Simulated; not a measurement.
# Cr3GaN (Pm-3m): reference runs

How does Cr3GaN come out in PBE? The cell is run as given and disturbed.

All numbers are computed with an electronic-structure code; they aren't measurements. Logs are shortened: lines on timing, memory, paths and dates and some standing lists are left out, and cuts for length are marked.

### Step 1. Starting point

It takes space group Pm-3m (No. 221, cubic). The conventional cell has a = 3.829 Å, b = 3.829 Å, c = 3.829 Å, α = 90.00°, β = 90.00°, γ = 90.00°. Ga (site symmetry m-3m) has 12 Cr at 2.71 Å as nearest neighbours. Around Cr (site symmetry 4/mmm) lie 2 N at 1.91 Å. Around N (site symmetry m-3m) lie 6 Cr at 1.91 Å.

The cell comes from a database or a generator and needn't be the stable form of this composition.

### Step 2. Single point, PBE, collinear spin, ferromagnetic start

The input, input.yaml:

```yaml
crystal:
  lattice:
    - [3.829202, 0.0, 0.0]
    - [0.0, 3.829202, 0.0]
    - [0.0, 0.0, 3.829202]
  atoms:
    - { symbol: Ga, position: [0.0, 0.0, 0.0] }
    - { symbol: Cr, position: [0.5, 0.5, 0.0], spin: 3.0 }
    - { symbol: Cr, position: [0.0, 0.5, 0.5], spin: 3.0 }
    - { symbol: Cr, position: [0.5, 0.0, 0.5], spin: 3.0 }
    - { symbol: "N", position: [0.5, 0.5, 0.5] }
hamiltonian:
  xc: pbe
  pseudopotentials: { kind: paw }
magnetization:
  spin_polarized: true
kpoints:
  mp_grid: { grid: [7, 7, 7] }
scf:
  occupations: { method: fermi_dirac, width: 0.05 }
output:
  forces: true
  stress: true
  eigenvalues: true
  write_density: true
  write_potential: true
  elf: true
  volumetric_format: npy
```

Potentials or basis: built-in PAW.

Run with:

```bash
$ dft run input.yaml --threads 2 --pin off --max-ram 5120MiB --backend cpu --events-out ev --progress --plain --runs-dir out
```

Output:

```text
Warning: RAYON_NUM_THREADS=2 ignored (pool sized by the plan → 2); use --threads N
Engine: dft, aarch64-unknown-linux-gnu
Pseudopotentials: kind: paw
Pseudopotential: Ga, paw, valence charge 13, recommended cutoff 420 eV (normal), Ga.paw
Pseudopotential: Cr, paw, valence charge 14, recommended cutoff 420 eV (normal), Cr.paw
Pseudopotential: N, paw, valence charge 5, recommended cutoff 420 eV (normal), N.paw
Functional definition: PBE
  parameter kappa = 0.804
  parameter beta = 0.06672455060314922
  exchange = pbe_x(kappa = kappa, mu = beta*pi^2/3)
  correlation = pbe_c(beta = beta)
Crystal: 5 atoms, lattice volume = 56.147 Å³
Basis set: ecut = 420 eV, 1045 PW (Γ), exchange–correlation on 54×54×54 points (8 copies of the dense FFT grid, shifted against one another)
Bands: 42, of which v1, the nominal top of the filled ones, is band 30 counted from 1 (29 counted from 0)
Symmetry: 48 space group operations
Space group: Pm-3m (ITA 221), of the structure as read, at distance tolerance 3.8e-5 Å
Magnetic group: BNS 221.92 (UNI 1594), of the structure as read, at distance tolerance 3.8e-5 Å
k-points: 20 of 343
Non-local potential: Ga, projectors of the file, l = 0: 2, l = 1: 2, l = 2: 3, l = 3: 1
Non-local potential: Cr, projectors of the file, l = 0: 3, l = 1: 2, l = 2: 3, l = 3: 1
Non-local potential: N, projectors of the file, l = 0: 2, l = 1: 2, l = 2: 1
PAW form: soft (Blöchl's): semilocal exchange-correlation on the pseudo side does not see the compensation charge
PAW one-centre angular grid: Ga, 590 points (default); XC on 64 Gauss nodes
PAW one-centre angular grid: Cr, 590 points (default); XC on 64 Gauss nodes
PAW one-centre angular grid: N, 110 points (default); XC on 64 Gauss nodes
Initial density: superposition of atomic densities (chi_scale 0.1, normalization cell, long waves kept (reshape's long-wave potential 0.01 eV rms))
Starting moments: Σ|m| = 9 μB on 3 of 5 sites
Initial wavefunctions: pseudopotential atomic-orbital guess
Functional: x = pbe(κ = 0.804, μ = 0.2195149727645171), c = pbe(β = 0.06672455060314922)
SCF iter   1: F=—  HF=-14309.033760 eV  |F-HF|=—  |Δ(HF+E_count)|=         —  Δρ=2.29e-1 (↑2.29e-1 ↓9.90e-2)  dr2=1.54e1  dr2_m=1.26e1  M=1.359 μB ∫|m|=1.573 μB  β_m=0.30  ethr=3.10e-3  ⟨swp⟩=5.2  Hψ=5248  notcnv=0
Mixer restart at iter 1: flushing history
preconditioner: auto → Kerker (q_TF=auto, 2.759 Å⁻¹)  [metal: Δε(μ)=0.025 eV  Ē_g=11.513 eV  σ=0.050 eV  W_gap=0.12  n_scr=18 (ndim 8)  ℏωp=29.7 eV  f_vac=0.000  D(μ)=4.96/eV (n_scr^D=56)]
spin=Collinear: Kerker preconditioning applied to the charge; magnetization (m = ρ↑ − ρ↓) channel mixes plain (no charge-response kernel on spin).
SCF iter   2: F=—  HF=-14303.655968 eV  |F-HF|=—  |Δ(HF+E_count)|=    5.38e0  Δρ=1.36e-1 (↑1.36e-1 ↓7.89e-2)  dr2=3.71e0  dr2_m=5.57e0  M=1.569 μB ∫|m|=1.757 μB  β_m=0.51  ethr=3.10e-3  ⟨swp⟩=2.7  Hψ=3547  notcnv=0  defer=81
SCF iter   3: F=—  HF=-14301.497347 eV  |F-HF|=—  |Δ(HF+E_count)|=    2.16e0  Δρ=3.97e-2 (↑3.97e-2 ↓3.63e-2)  dr2=1.50e-1  dr2_m=6.98e-1  M=1.074 μB ∫|m|=1.219 μB  β_m=0.70  ethr=3.10e-3  ⟨swp⟩=2.0  Hψ=2598  notcnv=0  defer=81
SCF iter   4: F=—  HF=-14301.548819 eV  |F-HF|=—  |Δ(HF+E_count)|=   5.15e-2  Δρ=1.36e-2 (↑6.29e-3 ↓1.36e-2)  dr2=5.72e-2  dr2_m=4.55e-2  M=0.280 μB ∫|m|=0.360 μB  β_m=0.85  ethr=2.49e-4  ⟨swp⟩=2.8  Hψ=2990  notcnv=0  defer=81
SCF iter   5: F=—  HF=-14301.536827 eV  |F-HF|=—  |Δ(HF+E_count)|=   1.20e-2  Δρ=3.12e-3 (↑2.50e-3 ↓3.12e-3)  dr2=6.68e-3  dr2_m=1.63e-3  M=0.058 μB ∫|m|=0.087 μB  β_m=0.83  ethr=9.54e-5  ⟨swp⟩=2.1  Hψ=3007  notcnv=0  defer=74
SCF iter   6: F=—  HF=-14301.531339 eV  |F-HF|=—  |Δ(HF+E_count)|=   5.49e-3  Δρ=2.74e-3 (↑2.06e-3 ↓2.74e-3)  dr2=6.58e-3  dr2_m=2.73e-4  M=-0.008 μB ∫|m|=0.009 μB  β_m=0.74  ethr=1.11e-5  ⟨swp⟩=2.5  Hψ=3066  notcnv=0  defer=74
SCF iter   7: F=—  HF=-14301.531626 eV  |F-HF|=—  |Δ(HF+E_count)|=   2.87e-4  Δρ=1.58e-3 (↑1.58e-3 ↓4.95e-4)  dr2=1.37e-3  dr2_m=2.61e-4  M=0.022 μB ∫|m|=0.029 μB  β_m=0.87  ethr=1.10e-5  ⟨swp⟩=2.0  Hψ=2766  notcnv=0  defer=74
SCF iter   8: F=—  HF=-14301.531867 eV  |F-HF|=—  |Δ(HF+E_count)|=   2.40e-4  Δρ=8.17e-4 (↑8.17e-4 ↓5.70e-4)  dr2=3.00e-5  dr2_m=2.45e-4  M=0.015 μB ∫|m|=0.020 μB  β_m=0.91  ethr=2.28e-6  ⟨swp⟩=2.0  Hψ=2376  notcnv=0  defer=74
SCF iter   9: F=—  HF=-14301.531850 eV  |F-HF|=—  |Δ(HF+E_count)|=   1.67e-5  Δρ=4.06e-5 (↑4.06e-5 ↓3.45e-5)  dr2=1.64e-6  dr2_m=3.39e-7  M=-0.001 μB ∫|m|=0.001 μB  β_m=0.96  ethr=5.00e-8  ⟨swp⟩=2.5  Hψ=3109  notcnv=0  defer=74
SCF iter  10: F=—  HF=-14301.531266 eV  |F-HF|=—  |Δ(HF+E_count)|=   5.84e-4  Δρ=4.98e-5 (↑4.98e-5 ↓4.45e-5)  dr2=1.83e-7  dr2_m=1.04e-6  M=0.001 μB ∫|m|=0.001 μB  β_m=0.98  ethr=2.73e-9  ⟨swp⟩=2.0  Hψ=2907  notcnv=0  defer=74
SCF iter  11: F=—  HF=-14301.531266 eV  |F-HF|=—  |Δ(HF+E_count)|=   4.37e-8  Δρ=1.03e-5 (↑1.03e-5 ↓6.66e-6)  dr2=2.99e-8  dr2_m=3.13e-8  M=0.000 μB ∫|m|=0.000 μB  β_m=0.99  ethr=3.05e-10  ⟨swp⟩=2.0  Hψ=2337  notcnv=0  defer=74
SCF iter  12: F=—  HF=-14301.531266 eV  |F-HF|=—  |Δ(HF+E_count)|=   8.08e-9  Δρ=1.89e-6 (↑1.89e-6 ↓1.74e-6)  dr2=6.46e-10  dr2_m=1.56e-9  M=0.000 μB ∫|m|=0.000 μB  β_m=0.94  ethr=4.98e-11  ⟨swp⟩=2.0  Hψ=2250  notcnv=0  defer=74
SCF iter  13: F=—  HF=-14301.531266 eV  |F-HF|=—  |Δ(HF+E_count)|=  9.46e-11  Δρ=3.64e-7 (↑3.64e-7 ↓1.85e-7)  dr2=8.54e-11  dr2_m=2.06e-11  M=0.000 μB ∫|m|=0.000 μB  β_m=0.96  ethr=1.08e-12  ⟨swp⟩=2.0  Hψ=2567  notcnv=0  defer=74
SCF iter  14: F=-14301.531266 eV  HF=-14301.531266 eV  |F-HF|=5.28e-11  |Δ(HF+E_count)|=  2.73e-11  Δρ=1.82e-7 (↑1.82e-7 ↓1.75e-7)  dr2=5.78e-11  dr2_m=9.35e-14  M=-0.000 μB ∫|m|=0.000 μB  ethr=1.00e-12  ⟨swp⟩=9.1  Hψ=7673  notcnv=0
SCF 1 converged in 14 iterations: F = -14301.531266 eV  dr2 = 5.78e-11
Symmetry: 16 space group operations
k-points: 40 of 343
Initial density: read from a saved state, or passed on in memory by an earlier SCF of this step, an earlier step, the calling program or the single point that the run made first
Starting moments: Σ|m| = 9 μB on 3 of 5 sites; this step starts from the density that it was given
Initial wavefunctions: those read from a saved state, or passed on in memory by an earlier step or the calling program
iter 1 solved again at ethr=1.00e-12 eV; its pass at ethr=1.67e-6 eV (dr2=5.78e-11 eV) is discarded
SCF iter   1: F=—  HF=-14301.531266 eV  |F-HF|=—  |Δ(HF+E_count)|=         —  Δρ=1.82e-7 (↑1.82e-7 ↓1.75e-7)  dr2=5.78e-11  dr2_m=9.35e-14  M=-0.000 μB ∫|m|=0.000 μB  ethr=1.00e-12  ⟨swp⟩=1.0  Hψ=14328  notcnv=0
preconditioner: auto → Kerker (q_TF=auto, 2.759 Å⁻¹)  [metal: Δε(μ)=0.056 eV  Ē_g=10.438 eV  σ=0.050 eV  W_gap=0.27  n_scr=18 (ndim 8)  ℏωp=29.7 eV  f_vac=0.000  D(μ)=4.44/eV (n_scr^D=56)]
spin=Collinear: Kerker preconditioning applied to the charge; magnetization (m = ρ↑ − ρ↓) channel mixes plain (no charge-response kernel on spin).
SCF iter   2: F=—  HF=-14301.549808 eV  |F-HF|=—  |Δ(HF+E_count)|=   1.85e-2  Δρ=2.06e-3 (↑2.06e-3 ↓1.61e-3)  dr2=2.63e-4  dr2_m=1.65e-3  M=-0.357 μB ∫|m|=2.213 μB  ethr=1.67e-6  ⟨swp⟩=1.0  Hψ=13691  notcnv=0
SCF iter   3: F=—  HF=-14301.557289 eV  |F-HF|=—  |Δ(HF+E_count)|=   7.48e-3  Δρ=5.91e-4 (↑5.91e-4 ↓4.45e-4)  dr2=8.54e-4  dr2_m=8.49e-6  M=-0.608 μB ∫|m|=3.131 μB  ethr=1.67e-6  ⟨swp⟩=1.0  Hψ=9822  notcnv=0
SCF iter   4: F=—  HF=-14301.557266 eV  |F-HF|=—  |Δ(HF+E_count)|=   2.26e-5  Δρ=9.60e-5 (↑9.60e-5 ↓3.85e-5)  dr2=1.50e-5  dr2_m=5.77e-7  M=-0.601 μB ∫|m|=3.100 μB  ethr=1.61e-6  ⟨swp⟩=1.0  Hψ=7056  notcnv=0
SCF iter   5: F=—  HF=-14301.557267 eV  |F-HF|=—  |Δ(HF+E_count)|=   6.17e-7  Δρ=1.13e-5 (↑1.07e-5 ↓1.13e-5)  dr2=9.33e-8  dr2_m=4.37e-8  M=-0.599 μB ∫|m|=3.093 μB  ethr=1.67e-10  ⟨swp⟩=2.0  Hψ=9415  notcnv=0
SCF iter   6: F=-14301.557267 eV  HF=-14301.557267 eV  |F-HF|=1.94e-9  |Δ(HF+E_count)|=   7.23e-8  Δρ=1.09e-6 (↑1.03e-6 ↓1.09e-6)  dr2=1.49e-9  dr2_m=1.76e-10  M=-0.599 μB ∫|m|=3.090 μB  ethr=1.67e-10  ⟨swp⟩=1.1  Hψ=7949  notcnv=0
SCF iter   7: F=-14301.557267 eV  HF=-14301.557267 eV  |F-HF|=1.89e-9  |Δ(HF+E_count)|=  1.64e-11  Δρ=1.09e-6 (↑1.02e-6 ↓1.09e-6)  dr2=1.47e-9  dr2_m=1.74e-10  M=-0.599 μB ∫|m|=3.090 μB  ethr=2.49e-12  ⟨swp⟩=1.0  Hψ=10174  notcnv=0
SCF 2 converged in 7 iterations: F = -14301.557267 eV  dr2 = 1.47e-9
iter 1 solved again at ethr=2.46e-12 eV; its pass at ethr=3.10e-3 eV (dr2=1.48e-9 eV) is discarded
SCF iter   1: F=—  HF=-14301.557267 eV  |F-HF|=—  |Δ(HF+E_count)|=         —  Δρ=1.09e-6 (↑1.02e-6 ↓1.09e-6)  dr2=1.47e-9  dr2_m=1.74e-10  M=-0.599 μB ∫|m|=3.090 μB  β_m=0.30  ethr=2.46e-12  ⟨swp⟩=2.0  Hψ=11984  notcnv=0
preconditioner: auto → Kerker (q_TF=auto, 2.759 Å⁻¹)  [metal: Δε(μ)=0.012 eV  Ē_g=10.516 eV  σ=0.050 eV  W_gap=0.06  n_scr=18 (ndim 8)  ℏωp=29.7 eV  f_vac=0.000  D(μ)=4.24/eV (n_scr^D=56)]
spin=Collinear: Kerker preconditioning applied to the charge; magnetization (m = ρ↑ − ρ↓) channel mixes plain (no charge-response kernel on spin).
SCF iter   2: F=-14301.557267 eV  HF=-14301.557267 eV  |F-HF|=2.20e-9  |Δ(HF+E_count)|=  2.31e-10  Δρ=1.37e-6 (↑1.37e-6 ↓5.48e-7)  dr2=2.35e-9  dr2_m=1.54e-10  M=-0.599 μB ∫|m|=3.090 μB  ethr=2.45e-12  ⟨swp⟩=6.6  Hψ=13518  notcnv=0
SCF 3 converged in 2 iterations: F = -14301.557267 eV  dr2 = 2.35e-9
WARN: the starting moments were not kept: 2 of 3 ended reversed and 1 kept their direction, counting a site from 0.1 of the cell's largest site moment. The largest reversed, site 1 (counted from 0, in the order of the report's site_moments_mub), started with +3.0 μB and closes at -7.1e-1 μB in its sphere. The net magnetisation is 5.9e-1 μB in size, at most 0.1 of the 9 μB that the starting moments add up to as vectors. The SCF closed on another magnetic arrangement than the starting moments describe; that does not show which of the two is lower. This SCF took its magnetisation from a saved state (the deck's checkpoint.read, a session's seed or a resume), or from the single point or search that the run made first, and not from the starting moments. Where the run's atoms have moved since that state, how it is taken is a key of its own (checkpoint.density_extrapolation: follow_atoms, where typed, takes the whole of its magnetisation to them with its atoms, but for some exceptions; the density_extrapolation keyword of a session's seed is the same key). To be rid of a resumed run's state, run its deck in a fresh run directory. To be rid of the state of a single point that the run made first, give starting moments in the input or, where a deck that gives them still makes one, type scf.lower_state_search: off. To try another start, run it without that state.
SCF converged after 2 iterations
Stability not told: the lowest value that the SCF's own minimisation read on its close, 1.4e-1 (residual 3.9e-5), is positive but too near zero to vouch for directions that it does not look along: no lower mode is shown, and none is ruled out
Magnetization: -0.5988 μB (29.7006 up, 30.2994 down)
Absolute magnetization: 3.0922 μB (∫|ρ↑−ρ↓|, with the PAW one-centre terms)
Spin contamination: 0.7110 ħ² per cell (⟨S²⟩ above its minimum at these occupations)
Per-site moments (μB) at R_I (Å): [(0.006010756477734707, 1.1169075640523995), (-0.7084886135569198, 0.7897729125), (0.9296259657969497, 0.7897729125), (-0.7084886135569194, 0.7897729125), (0.012840408970769632, 0.7897729125)]
Free energy (F): -14301.557267 eV
Harris-Foulkes:  -14301.557267 eV  (|F-HF|=2.20e-9)
Internal energy: -14301.520996 eV  (E = F + TS)
E sigma→0 (E₀):  -14301.539131 eV
Entropy (-TS):   -0.036271 eV (-7.254 meV/atom)
Fermi energy:    16.914418 eV
--- Per-component energies (eV) ---
  E_band       = -453.895321
  E_kinetic    = 1283.262414
  E_local      = -5602.223496  (includes V_loc(G=0)·N_el)
  E_nonlocal   = 708.871233
  E_hartree    = 2489.523953
  E_xc         = -550.193796
  E_vxc        = -671.812269  (∫ρ·V_xc dr)
  E_paw        = -5703.073325  (= ΣΔE_a)
  E_vpaw       = -1151.041773  (= ΣTr[D̂ρ^β])
  E_aug_tail   = 0.001282  (compensation charges beyond the density's cutoff)
  E_ewald      = -6927.689262
  E_smearing   = -0.036271  (= −TS)
  E_closure    = 0.000000  (closes the sum)
  Σ components = -14301.557267   (vs F -14301.557267, Δ=0.00e0)
--- Forces (eV/Å), atoms counted from 1 ---
  atom   1  Ga     0.00000000     0.00000000     0.00000000
  atom   2  Cr    -0.00000000     0.00000000     0.00000000
  atom   3  Cr    -0.00000000     0.00000000     0.00000000
  atom   4  Cr     0.00000000     0.00000000     0.00000000
  atom   5  N      0.00000000     0.00000000     0.00000000
  max |Σ_I F_I| component: 6.31e-30 eV/Å
--- Stress (GPa, compression-positive) ---
        1.105103      -0.000000       0.000000
       -0.000000       1.412320       0.000000
        0.000000       0.000000       1.412320
  P = ⅓ Tr σ = 1.3099 GPa (13.099 kbar)
--- Band table (eV; the first three rows and the last of 80) ---
  k-point 0 ↑: bands = ["-55.3975", "-54.3499", "-54.2847", "-26.8150", "-26.8058", "-26.8058", "-25.9800", "-25.9800", "-25.6217", "-25.6217", "-25.5661", "-25.5315", "-0.5832", "2.2528", "2.2554", "2.2687", "2.2791", "2.2791", "7.8505", "12.1932", "12.1932", "12.2133", "14.0980", "14.0980", "14.1088", "14.2073", "14.5770", "16.6301", "17.3113", "17.4425", "17.4425", "17.7596", "18.7666", "18.8093", "18.8093", "18.8529", "18.8529", "18.9407", "19.0345", "20.7445", "24.8109", "24.9096"]
  k-point 1 ↑: bands = ["-55.3973", "-54.3468", "-54.2880", "-26.8126", "-26.8054", "-26.8032", "-25.9773", "-25.9716", "-25.6325", "-25.6307", "-25.5657", "-25.5345", "-0.4677", "2.2563", "2.2647", "2.2704", "2.2800", "2.2807", "7.9908", "11.6656", "12.0600", "12.0870", "14.0216", "14.1430", "14.1628", "14.2412", "14.6830", "16.5713", "16.9969", "17.1975", "17.3702", "17.4702", "18.6231", "18.7154", "18.8059", "18.8192", "19.2254", "19.4908", "19.6159", "20.9477", "24.8619", "25.2887"]
  k-point 2 ↑: bands = ["-55.3968", "-54.3379", "-54.2972", "-26.8070", "-26.8044", "-26.7973", "-25.9704", "-25.9507", "-25.6579", "-25.6529", "-25.5647", "-25.5415", "-0.1893", "2.2631", "2.2744", "2.2819", "2.2842", "2.2865", "8.2857", "10.8509", "11.8110", "11.8502", "13.2764", "14.2094", "14.2272", "14.2518", "15.1100", "16.3848", "16.6688", "16.9763", "17.1995", "17.4293", "18.2093", "18.6378", "18.6709", "18.7995", "19.8817", "20.5975", "20.8173", "21.0297", "24.8165", "25.9174"]
  k-point 39 ↓: bands = ["-55.2187", "-55.2154", "-54.2149", "-26.9267", "-26.6983", "-26.6356", "-26.6326", "-26.4914", "-26.4172", "-25.8122", "-25.4920", "-25.4919", "1.4002", "2.2509", "2.2538", "2.2620", "2.3254", "2.3334", "9.0144", "9.0157", "9.0169", "10.0448", "14.1686", "14.4882", "14.4926", "15.6407", "15.6662", "15.8748", "15.9044", "16.0153", "16.0778", "17.1407", "17.7068", "18.4140", "18.4855", "18.6824", "19.7618", "20.5535", "20.6188", "20.7325", "25.2671", "26.1412"]
```

Run time: 55 s. Hardware: 2 threads of Arm Neoverse V1, shared host; peak memory 0.83 GiB.

The run converged, but a check on its numbers failed (symmetry, net force, bounds or a known fault of this set-up), so they aren't taken as properties of the crystal.

Caveat: the result breaks the symmetry of the cell; the starting moments weren't kept.

### Step 3. Single point, PBE, collinear spin, ferromagnetic start (atoms moved at random, drawn with an rms of 0.05 Å)

The input, input.yaml:

```yaml
crystal:
  lattice:
    - [3.829202, 0.0, 0.0]
    - [0.0, 3.829202, 0.0]
    - [0.0, 0.0, 3.829202]
  atoms:
    - { symbol: Ga, position: [-0.008271, -0.004113, -0.007552] }
    - { symbol: Cr, position: [0.503524, 0.496357, 0.002748], spin: 3.0 }
    - { symbol: Cr, position: [0.008034, 0.50286, 0.491273], spin: 3.0 }
    - { symbol: Cr, position: [0.494662, -0.011897, 0.491338], spin: 3.0 }
    - { symbol: "N", position: [0.490651, 0.5015, 0.504288] }
hamiltonian:
  xc: pbe
  pseudopotentials: { kind: paw }
magnetization:
  spin_polarized: true
kpoints:
  mp_grid: { grid: [7, 7, 7] }
scf:
  occupations: { method: fermi_dirac, width: 0.05 }
output:
  forces: true
  stress: true
  eigenvalues: true
  write_density: true
  write_potential: true
  elf: true
  volumetric_format: npy
```

Potentials or basis: built-in PAW.

Run with:

```bash
$ dft run input.yaml --threads 2 --pin off --max-ram 5120MiB --backend cpu --events-out ev --progress --plain --runs-dir out
```

It took 3.8 min on 2 threads of Arm Neoverse V1, shared host; peak memory 0.79 GiB.

Results (log left out):

```yaml
Free_energy: -14301.4843 eV
Pressure: 1.8 GPa
Largest_force: 1.381 eV/Å
Band_gap_on_the_k_mesh: none (metal or under the smearing width)
Net_moment: -0.54 μB per cell
Absolute_moment: 2.95 μB per cell
Site_moments: Ga +0.01; Cr +0.90, -0.65; N +0.01 μB
```

Forces on the atoms (eV/Å):
```
Ga   0.183  0.096  0.041
Cr  -0.054 -0.078 -0.060
Cr  -1.263 -0.179  0.053
Cr   0.060  1.026  0.056
N    1.073 -0.864 -0.090
```

Stress tensor (GPa, compression positive):
```
 2.40  0.08  0.16
 0.08  2.04 -0.13
 0.16 -0.13  1.07
```

Levels at points of the mesh, in eV from the Fermi level:
Spin up:
```tsv
k point	band 27	band 28	band 29	band 30	band 31	band 32	band 33	band 34
(0.00, 0.00, 0.00)	-2.34	-0.26	0.40	0.49	0.51	0.77	1.72	1.77
```
Spin down:
```
           k point  band 27  band 28  band 29  band 30  band 31  band 32  band 33  band 34
(0.00, 0.00, 0.00)    -2.54    -0.19    -0.17     0.16     0.59     0.59     1.52     1.62
```

Caveat: the starting moments weren't kept.
